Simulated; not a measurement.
**HC: stationary points along a deformation path**

All numbers below come from DFT PBEsol, scalar-relativistic, plane waves, PAW. Cutoff 420 eV, Γ-centred 12×12×6 k-points, Gaussian smearing of 0.05 eV. No spin polarisation. Energies are free energies at this smearing, counted from the undisturbed cell; pressure is positive in compression.

The undisturbed cell (as given, not relaxed at this level; it stands at 0.4 GPa, and it needn't be the usual structure):

```yaml
crystal:
  lattice:
    - [2.52817, 0.00000, 0.00000]
    - [-1.26408, 2.18946, 0.00000]
    - [0.00000, 0.00000, 4.87345]
  atoms:
    - { symbol: H, position: [0.33333, 0.66667, 0.77383] }
    - { symbol: H, position: [0.66667, 0.33333, 0.22617] }
    - { symbol: C, position: [0.33333, 0.66667, 0.54708] }
    - { symbol: C, position: [0.66667, 0.33333, 0.45292] }
```

The cell holds layers and no dispersion correction was added, so their binding is poorly described.

At fixed volume and fractional coordinates, lengths along (0.000, 0.000, 1.000) are scaled against those across it; ρ is that ratio over its starting value. V = 6.744 Å³/atom. Δσ is the stress along the axis less the mean stress across it (compression positive).

```
    ρ  ΔE (meV/atom)  Δσ (GPa) space group
0.800          393.8    123.52        P-3m1
0.850          212.7     89.68        P-3m1
0.920           60.8     47.47        P-3m1
0.960           17.3     25.47        P-3m1
1.000            0.0      4.73        P-3m1
1.050           10.3    -19.69        P-3m1
1.100           51.0    -42.62        P-3m1
1.200          206.6    -84.65        P-3m1
1.300          435.1   -117.56        P-3m1
```

Task: How does the stress give the slope of the energy, and where is the energy stationary?

Result: Along the path d ln(length) is 2/3 d ln ρ on the axis and −1/3 d ln ρ across it, so dE/d ln ρ = −(2/3) V Δσ: the energy falls with ρ where Δσ is positive. Δσ vanishes or changes sign between ρ = 1.000 and 1.050, a minimum (near 1.01 by linear interpolation). Pairs of stationary points between two samples would go unseen, and could change a minimum read from distant neighbours into a maximum.

Task: Integrate that slope from ρ = 1 to 1.200 by the trapezoid rule.

Result: With V/N in Å³ and 1 eV/Å³ = 160.2 GPa the slopes at ρ = 1.000, 1.050, 1.100, 1.200 are -133, 552, 1196, 2376 meV/atom per unit of ln ρ. The steps add 10.2 + 40.7 + 155.4 = 206.3 meV/atom, against 206.6 from the energies; the trapezoid rule misses the curvature of the slope within each step.

Forces appear on the atoms along this scan, and letting them relax would lower the energy and soften the response. The gap closes along the scan, which can put kinks into the curve.

Run times: 9 of the runs behind this (PBEsol single point; inputs of 4 atoms) took 0.65 to 0.7 s of wall time each (median 0.67 s), on one thread (processor not recorded). The program was a development build.
